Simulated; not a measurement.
## ZrPt: strain and displacement

```xyz
2
Lattice="3.3601 0.0000 0.0000 0.0000 3.3601 0.0000 0.0000 0.0000 3.3601" Properties=species:S:1:pos:R:3 pbc="T T T"
Zr    1.6801    1.6801    1.6801
Pt    0.0000    0.0000    0.0000
```

Atoms are numbered in the order listed.

The cell is the one relaxed in the Materials Project (mp-11554), not relaxed further here; entries there can be hypothetical.

No spin–orbit coupling, which matters for the heavy atoms here.

Method: DFT, PBE, all-electron PAW with datasets made for the crystal, scalar-relativistic.

Numerical set-up: a Γ-centred 10×10×10 k mesh, Fermi–Dirac smearing of 0.05 eV, cutoff 260 eV (chosen by the program for this cell), no spin polarisation.

The unchanged cell is at -0.80 GPa.

In a metal, stresses and small energies carry noise from the k mesh.

x, y and z are the Cartesian axes of the cell as listed; fractional coordinates follow a strain, and an engineering shear is twice the off-diagonal strain component.

Q: With this change (xy engineering shear strain of +1 %), what becomes of the energy and stress?

A: Energy change under 1 meV/atom; stress change (xx, yy, zz, yz, xz, xy) 0.02, 0.02, 0.00, 0.00, 0.00, -0.32 GPa, compression positive.

Q: With this change (z strained by -1.5 % at fixed volume), what becomes of the energy and stress?

A: Energy change +1 meV/atom; stress change (xx, yy, zz, yz, xz, xy) -0.36, -0.36, 0.74, 0.00, 0.00, 0.00 GPa, compression positive.

Q: With this change (atom 2 (Pt) moved by (0.1155, 0.1155, 0.1155) Å), what becomes of the energy and stress and forces?

A: Energy change +31 meV/atom; stress change (xx, yy, zz, yz, xz, xy) 1.97, 1.97, 1.97, 0.66, 0.66, 0.66 GPa, compression positive; change of the force on Pt2 (-0.370, -0.370, -0.370) eV/Å.

Q: What force constant does this one finite step give for Pt2 along its displacement (all its periodic images move with it)?

A: k = −ΔF·u/|u|² = 3.20 eV/Å², so the force pulls the atom back.

Timing: 4 timed runs behind this (inputs of 2 atoms) took 14 to 41 s of wall time each, on one thread of Arm Neoverse V1 or Arm Neoverse V2. Launch command: `dft run input.yaml --threads 1 --pin off --max-ram 2048MiB --backend cpu --events-out ev --progress --plain --runs-dir out`. The hosts were shared with other jobs. The program was a development build.
